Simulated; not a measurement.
# Sr2CaWO6 (P2_1/c) by several functionals

All numbers come from a plane-wave code. No magnetic order and no zero-point or thermal motion.

The cell is Sr2CaWO6 (P2_1/c) from a database of computed structures; cell and atoms were relaxed with r2SCAN. Space group P2_1/c (No. 14), monoclinic; conventional cell a = 5.761 Å, b = 5.874 Å, c = 10.000 Å, β = 125.0°, 13.86 Å³ an atom. Sr is surrounded by 8 O at 2.50–2.91 Å; Ca is surrounded by 6 O at 2.29–2.31 Å; W is surrounded by 6 O at 1.92–1.93 Å; O is surrounded by 1 W at 1.92 Å and 1 Ca at 2.29 Å and 2 Sr at 2.50–2.59 Å; O is surrounded by 1 W at 1.93 Å and 1 Ca at 2.29 Å and 3 Sr at 2.53–2.87 Å; O is surrounded by 1 W at 1.93 Å and 1 Ca at 2.31 Å and 3 Sr at 2.53–2.91 Å.

Band edges at fixed r2SCAN geometry:
```json
{"level": "PBE+SOC", "k mesh": "6×4×4", "gap (eV)": "3.19", "kind": "indirect", "edges": "(-0.021, 0.354, 1/4) → Γ", "least direct gap (eV)": "3.23"}
{"level": "r2SCAN", "k mesh": "6×4×4", "gap (eV)": "3.59", "kind": "indirect", "edges": "(-0.021, 0.354, 1/4) → Γ", "least direct gap (eV)": "3.63"}
{"level": "HSE06", "k mesh": "4×4×2", "gap (eV)": "4.65", "kind": "indirect", "edges": "(-0.021, 0.354, 1/4) → Γ", "least direct gap (eV)": "4.70"}
{"level": "PBE0", "k mesh": "4×4×2", "gap (eV)": "5.41", "kind": "indirect", "edges": "(-0.021, 0.354, 1/4) → Γ", "least direct gap (eV)": "5.46"}
```
Wave cutoffs: 420 eV, 500 eV (r2SCAN).
Points off the special ones are mesh points or PBE's searched band edges, reused at the other levels. PBE's own run along the path (3.24 eV) came before the search for the edges and missed one, so it isn't listed.

With HSE06 the valence top lies at k = (-0.021, 0.354, 1/4) and the conduction bottom at Γ, 4.65 eV higher; the smallest vertical gap, at Γ, is 4.70 eV.

Direct and least gap lie within 0.04 eV at some levels, so the kind of gap isn't settled.

r2SCAN (ground state on 4×4×4): ε∞: a tensor with principal values 3.94, 3.99, 4.01. Born charges, averaged over directions: Sr +2.49, Ca +2.97, W +7.08, O -2.51 e. The program notes that the ground state's band table doesn't vouch for all the bands that the response reads.

Only the levels marked +SOC include spin-orbit coupling.

Coordinates of k points refer to the reciprocal vectors of the primitive cell of the runs.

The meshes of the hybrids are coarse, so their gaps aren't converged to the digits shown.

Cost: 8 timed runs behind this (inputs of 20 atoms) took 12 s to 2.8 min of wall time each (median 25 s), on one NVIDIA H100 GPU, with 2 threads of AMD EPYC 7R13 (Zen 3). For example: PBE band structure, 12 s; r2SCAN single point, 19 s; PBE relaxation, 25 s; r2SCAN relaxation, 25 s; PBE0 single point, 2.1 min; HSE06 single point, 2.4 min. The times give a sense of scale, and aren't a controlled comparison. The hosts were shared, and the program was a development build.
